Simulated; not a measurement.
A plane-wave DFT run (scalar-relativistic PAW potentials unless the input names others): input and command.

```yaml
crystal:
  lattice:
    - [0.0, 2.3193039206, 2.3193039206]
    - [2.3193039206, 0.0, 2.3193039206]
    - [2.3193039206, 2.3193039206, 0.0]
  atoms:
    - { symbol: Mg, position: [0.0, 0.0, 0.0] }
basis:
  ecutwfc: 420
kpoints:
  mp_grid: { grid: [16, 16, 16] }
hamiltonian:
  xc: pbesol
  hubbard: { sites: [{ species: Mg, l: f, u_eff: 30.0 }] }
scf:
  occupations: { method: gaussian, width: 0.1 }
  max_iter: 80
output:
  forces: true
  eigenvalues: true
  stress: true
```

```bash
dft run input.yaml --threads 1 --pin off --max-ram 1331MiB --backend cpu --events-out ev --progress --plain --runs-dir out
```

Task: What is wrong with this input?

Result: The program refuses it, because of a U on a shell that isn't there (hamiltonian.hubbard: not typed → {"sites": [{"species": "Mg", "l": "f", "u_eff": 30.0}]}). Without that key it is accepted.

Abridged log:
```
Error: inconsistent input (hamiltonian.hubbard.sites[].l, hamiltonian.hubbard.sites[].shell): the file of Mg doesn't list 4f, and it can't be added: PBE doesn't bind the shell 4f of the free atom, whose level lies at +1.07 eV. Type an atom or ion with it (hamiltonian.pseudopotentials.projection_atoms), take another file or name another shell
```